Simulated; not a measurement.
Cell and atoms are relaxed with the symmetry kept. Start:

```xyz
8
Lattice="6.5179 0.0000 0.0000 -3.2590 5.6447 0.0000 0.0000 0.0000 5.1689" Properties=species:S:1:pos:R:3 pbc="T T T"
Sc    1.6123    0.9309    3.8767
Sc    4.9056    0.9309    3.8767
Sc    3.2590    3.7830    3.8767
Sc    1.6467    4.7138    1.2922
Sc   -1.6467    4.7138    1.2922
Sc    0.0000    1.8617    1.2922
Bi    3.2590    1.8816    1.2922
Bi    0.0000    3.7631    3.8767
```

Computed with DFT PBE+D3(BJ), scalar-relativistic, plane waves, PAW.

Plane waves to 420 eV, a k mesh through Γ of 6×6×8 on the computed 8-atom cell and Gaussian smearing (0.10 eV); no spin polarisation.

Problem. What does it relax to?

Solution. The volume decreases by 1.20 Å³/atom to 22.57 Å³/atom, and the energy falls by 12.6 meV/atom. Final structure:
Space group P6_3/mmc (No. 194). a = 6.405 Å, b = 6.405 Å, c = 5.084 Å, α = 90.00°, β = 90.00°, γ = 120.00°
| atom | site | symmetry | x | y | z |
| --- | --- | --- | --- | --- | --- |
| Sc | 6h | mm2 | 0.3304 | 0.1652 | 0.7500 |
| Bi | 2d | -6m2 | 0.6667 | 0.3333 | 0.2500 |

Spin–orbit coupling is left out, which can shift energies with elements as heavy as these.

Cost: 1 run of about 2 core-minutes, on Intel Xeon Platinum 8259CL (Skylake/Cascade Lake) (shared hosts).